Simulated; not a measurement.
## A series in volume scale on CaSb2

Free energy against uniform scaling of the volume at fixed shape and fractions; periodic cell, basis, potentials, k mesh and filling as listed. The results are calculated, by an electronic-structure code.

The cell before it is scaled or strained (space group P2_1/m, No. 11):
```
CaSb2
1.0
      4.6967     0.0000     0.0000
      0.0000     4.2708     0.0000
     -2.0293     0.0000     8.7693
Ca Sb
2 4
Direct
  0.40929 0.25000 0.28778
  0.59071 0.75000 0.71222
  0.80039 0.25000 0.01947
  0.19961 0.75000 0.98053
  0.04999 0.25000 0.61697
  0.95001 0.75000 0.38303
```

Settings of every row: functional PBEsol; dispersion none; potentials PAW; wave cutoff 500 eV; density cutoff 2000 eV; k mesh 6x6x4; k shift 0x0x0; occupations fermi dirac; smearing width 0.1 eV; spin none.

Limits: coarse k mesh, up to 40 meV an atom off; the cell comes from a prototype or a list of computed structures and needn't be the stable phase.

```
row  volume scale  V (Å³/atom)  energy above lowest point (meV/atom)
  1           0.9       26.385                                  17.3
  2         0.925       27.118                                   5.1
  3          0.95       27.851                                     0
  4         0.975       28.584                                   1.1
  5             1       29.317                                   7.6
  6         1.025        30.05                                  18.9
  7          1.05       30.783                                  34.2
  8         1.075       31.515                                     ?
  9           1.1       32.248                                  75.3
```

Question: what energy above lowest point should row 8 give?

Worked fit of energy above lowest point. Take u = (V_r/V)^(2/3) − 1 with V_r = 28.95 Å³ an atom, which is twice the finite (Eulerian) strain; such expansions in the strain, on which the Birch-Murnaghan equation of state is built, carry the rest volume and the bulk modulus. The shown rows have u = 0.0638, 0.04455, 0.02614, 0.00852, -0.00836, -0.02456, -0.0401, -0.0694. Least squares give energy above lowest point = 3.72 − 387.4 × u + 9346 × u² + 978 × u³ meV/atom; a parabola predicts inner rows, each left out in turn, worse (root mean square 0.078 against 0.032 meV/atom). All shown rows lie on it to the printed digit. Its lowest point lies at u = 0.0207, or V = 28.08 Å³ an atom, and the curvature there gives the bulk modulus at fixed shape and fractions, B = (4/9)(1 + u)² E″(u)/V = 49.7 GPa. Letting shape and atoms relax would as a rule lower it, by much in layered, chain or molecular crystals. The withheld row has u = -0.05502, so the fit gives 3.72 − 387.4 × (-0.05502) + 9346 × (-0.05502)² + 978 × (-0.05502)³ = 53.2 meV/atom.

The calculation gave 53.2 meV/atom. The fit meets it to the printed digit.

Cost: 9 timed runs behind this (inputs of 6 atoms) took 22 to 28 s of wall time each (median 25 s), on one thread of Arm Neoverse V1. The hosts were shared, so the times are rough. The program was a development build.
